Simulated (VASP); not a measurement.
Wanted: the native input for a VASP 6.6.1 run.

* Task: band structure
* Functional: LDA
* Potentials or basis: VASP PAW LDA potentials, release 64 (Rb_sv, Cl)
* Cutoff: 520 eV
* k mesh: 7 × 7 × 7
* Occupations: fermi-dirac, width 0.05 eV
* Spin: no spin polarisation
* Further INCAR settings: ALGO = Fast; EDIFF = 1e-06; NBANDS = 15

RbCl:

```
Rb Cl
1.0
     3.93597    0.00000    0.00000
     0.00000    3.93597    0.00000
     0.00000    0.00000    3.93597
Rb Cl
1 1
Direct
  0.00000 0.00000 0.00000
  0.50000 0.50000 0.50000
```

Measurements of this composition are mostly on another form, of space group No. 225.

These files were run (other wordings do the same):

POSCAR

```
RbCl
1.0
    3.9359705100      0.0000000000      0.0000000000
    0.0000000000      3.9359705100      0.0000000000
    0.0000000000      0.0000000000      3.9359705100
Rb Cl
1 1
Direct
    0.0000000000      0.0000000000      0.0000000000
    0.5000000000      0.5000000000      0.5000000000
```

INCAR.step1

```
SYSTEM = RbCl
  PREC = Accurate
  ENCUT = 520
  EDIFF = 1E-6
  ISMEAR = -1
  SIGMA = 0.05
  LREAL = .False.
  LASPH = .True.
  NELM = 60
  ALGO = Fast
  ISIF = 2
  LWAVE = .False.
  LCHARG = .True.
  GGA = CA
  NBANDS = 15
```

KPOINTS.step1

```
Automatic mesh
0
Gamma
  7 7 7
  0 0 0
```

INCAR.step2

```
SYSTEM = RbCl
  PREC = Accurate
  ENCUT = 520
  EDIFF = 1E-6
  ISMEAR = 0
  SIGMA = 0.05
  LREAL = .False.
  LASPH = .True.
  NELM = 60
  ALGO = Fast
  ISIF = 2
  LWAVE = .False.
  LCHARG = .False.
  GGA = CA
  NBANDS = 15
  ICHARG = 11
```

KPOINTS.step2

```
path GXMGRX,MR
20
line-mode
reciprocal
 0.0000000000  0.0000000000  0.0000000000  G
 0.0000000000  0.5000000000  0.0000000000  X

 0.0000000000  0.5000000000  0.0000000000  X
 0.5000000000  0.5000000000  0.0000000000  M

 0.5000000000  0.5000000000  0.0000000000  M
 0.0000000000  0.0000000000  0.0000000000  G

 0.0000000000  0.0000000000  0.0000000000  G
 0.5000000000  0.5000000000  0.5000000000  R

 0.5000000000  0.5000000000  0.5000000000  R
 0.0000000000  0.5000000000  0.0000000000  X

 0.5000000000  0.5000000000  0.0000000000  M
 0.5000000000  0.5000000000  0.5000000000  R
```

Potentials or basis: VASP PAW LDA potentials, release 64 (Rb_sv, Cl).

Command:

```console
$ cat potpaw_LDA.64/Rb_sv/POTCAR potpaw_LDA.64/Cl/POTCAR > POTCAR
$ cp INCAR.step1 INCAR
$ cp KPOINTS.step1 KPOINTS
$ mpirun -np 1 vasp_std > vasp.out
$ cp INCAR.step2 INCAR
$ cp KPOINTS.step2 KPOINTS
$ mpirun -np 1 vasp_std > vasp.out
```

Results of the run:

The band gap on the k mesh is 4.56 eV, indirect (least direct gap 4.63 eV). The band gap along the path is 4.54 eV, indirect (least direct gap 4.63 eV).

Caveat: the log is that of the step along the path at fixed density, whose energy, stress, charges and moments have no meaning.

Wall time 37 s on 1 thread of Intel(R) Xeon(R) 6975P-C (Granite Rapids) (shared host), peak memory 0.21 GiB.
